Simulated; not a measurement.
# ScAl: strain energy, fitted

ScAl, Pm-3m, a = 3.379 Å. The structure is a Materials Project entry; whether it is the stable form wasn't checked. The program: PBE, PAW, 420 eV, Γ-centred 12×12×12 mesh on 2 atoms, Gaussian smearing 0.10 eV; no spin polarisation. Series: equal strain along all axes, cell held, atoms fixed by symmetry; x is the strain in per cent. y is the free energy over the unstrained cell, V0 = 19.292 Å³/atom.

| x (%) | y (meV/atom) |
| --- | --- |
| -6.0 | 179.02 |
| -4.0 | 74.60 |
| -2.0 | 17.39 |
| 0.0 | 0.00 |
| 2.0 | 15.60 |
| 4.0 | 58.65 |
| 6.0 | ? |

**Question.** Fit y = c2 x² + c3 x³ to the other rows, turn c2 into a modulus, and predict the missing energy.

**Answer.** Least squares on the rows shown. y = 4.1788 x² − 0.13113 x³. In eV per unit strain² c2 is 41.79; the stiffness is B for this strain (E = 9/2 B V0 ε², shape held): 2 × 41.79 × 160.2 / (9 × 19.292) = 77 GPa. At x = 6.0 the fit asked for gives 122.11 meV/atom. The run gave 124.35 meV/atom, so the fit is 2.24 meV/atom too low, 1.3 % of the span of the series, against an rms of 0.37 meV/atom on the fitted rows. The row lies outside the fitted range. With a term in x⁴ added, a fit to the same known rows predicts 125.29 meV/atom, a smaller miss on the other side.

Run times: 7 of the runs behind this (PBE single point; inputs of 2 atoms) needed 1.6 to 2 s of wall time each (median 1.9 s), on one thread (processor not recorded). The program was a development build.
